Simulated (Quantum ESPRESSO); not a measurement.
The system is AlP.

```
P Al
1.0
     0.00000    2.72550    2.72550
     2.72550    0.00000    2.72550
     2.72550    2.72550    0.00000
P Al
1 1
Cartesian
  4.0882 4.0882 4.0882
  0.0000 0.0000 0.0000
```

| Item | Value |
| --- | --- |
| Program | Quantum ESPRESSO 7.5 |
| Task | phonons |
| Functional | PBE |
| Potentials or basis | PseudoDojo 0.5 SR PBE stringent |
| Cutoff | 599 eV |
| Density cutoff | 2395 eV |
| k mesh | 6 × 6 × 6, shifted |
| Occupations | fermi-dirac, width 0.05 eV |
| Spin | no spin polarisation |
| Mixing beta | 0.5 |
| Most SCF iterations | 120 |
| SCF threshold | 4e-10 Ry |

The cell and the atoms were relaxed first, to 20.87 Å³/atom (a = 3.894 Å, b = 3.894 Å, c = 3.894 Å, α = 60.00°, β = 60.00°, γ = 60.00°), and the response was taken there.

The first run showed a gap, so the response started from a second, tighter run with fixed occupations.

Question: How polar is the lattice: what are the Born charges, the two dielectric constants and the LO-TO splitting?

Answer: Born charges ±2.23 e; dielectric constants 8.13 (electrons alone) and 10.33 (static); transverse and longitudinal modes at 428 and 483 cm⁻¹.

Run time: the PBE phonon run behind this needed 70 s of wall time on one thread of Arm Neoverse V1. The host was shared with other jobs.
